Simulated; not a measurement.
## SrAl₂B₂O₇: a ladder of calculations

Cell of run 1: an entry of the Crystallography Open Database (COD), atoms as given.

Space group R32:H (No. 155); a = 4.9036, c = 23.9346 Å, γ = 120.00°.

| site | Wyckoff | site symmetry | x | y | z |
| --- | --- | --- | --- | --- | --- |
| Sr | 3a | 32 | 0.0000 | 0.0000 | 0.0000 |
| Al | 6c | 3. | 0.0000 | 0.0000 | 0.5704 |
| B | 6c | 3. | 0.0000 | 0.0000 | 0.7353 |
| O6 | 3b | 32 | 0.0000 | 0.0000 | 0.5000 |
| O7 | 18f | 1 | 0.7229 | 0.0826 | 0.5976 |

One atom of each set is listed; the run and its k-mesh use a cell of 12 atoms with edges of 8.47, 8.47, 8.47 Å.

Relaxed positions (PBE, cell held):

Sr (0.0000, 0.0000, 0.0000)
Al (0.0000, 0.0000, 0.5700)
B (0.0000, 0.0000, 0.7349)
O6 (0.0000, 0.0000, 0.5000)
O7 (0.7194, 0.0831, 0.6009)

All runs are DFT with the program (plane waves and PAW, scalar-relativistic unless spin–orbit coupling is named, Γ-centred meshes, Fermi–Dirac smearing where given) in this cell.

Run 1: PBE, atoms as given; 420 eV, 5×5×5 k-points, smearing 0.02 eV.
Run 2: PBE, atoms relaxed; 420 eV, 5×5×5 k-points, smearing 0.02 eV.
Run 3: r2SCAN, at the relaxed atoms; 500 eV, 5×5×5 k-points, smearing 0.02 eV.

```tsv
run	Sr V_zz (η)	Al V_zz (η)	O7 V_zz (η)
1	-6.95 (0.00)	-2.11 (0.00)	7.02 (0.72)
2	?	?	?
3	-6.37 (0.00)	-3.05 (0.00)	6.79 (0.82)
```

V_zz in 10²¹ V/m²; 3 of the 5 sets of like atoms are followed.

(1) Estimate the row of run 2.

Results:

(1) Sr: -6.15 (0.00); Al: -3.08 (0.00); O7: 6.75 (0.81). It lies nearest to run 3, from whose tensors on these sites it differs by 0.23 at most (largest principal value of the difference, on Sr). Taken one at a time, the positions of the atoms (as given or relaxed) move the tensors on these sites by up to 0.97 (largest principal value of the change, on Al), the functional (r2SCAN with its higher cutoff) by 0.23 (Sr).

Without spin–orbit coupling (the program notes it for Sr) the gradients can shift by some per cent, and by up to a factor of two, as the program warns. With these PAW files V_zz is typically within 2 to 3 % of all-electron values, but misses above 10 % occur on Al. In run 1 the atoms aren't at the calculated equilibrium (largest force 2.0 eV/Å).

Timing: 3 timed runs behind this (inputs of 12 atoms) needed 20 to 60 s of wall time each, on one thread of Arm Neoverse V1. Launch command: `dft run input.yaml --threads 1 --pin off --max-ram 2560MiB --backend cpu --events-out ev --progress --plain --runs-dir out`. The hosts were shared, so the times are rough. The program was a development build.
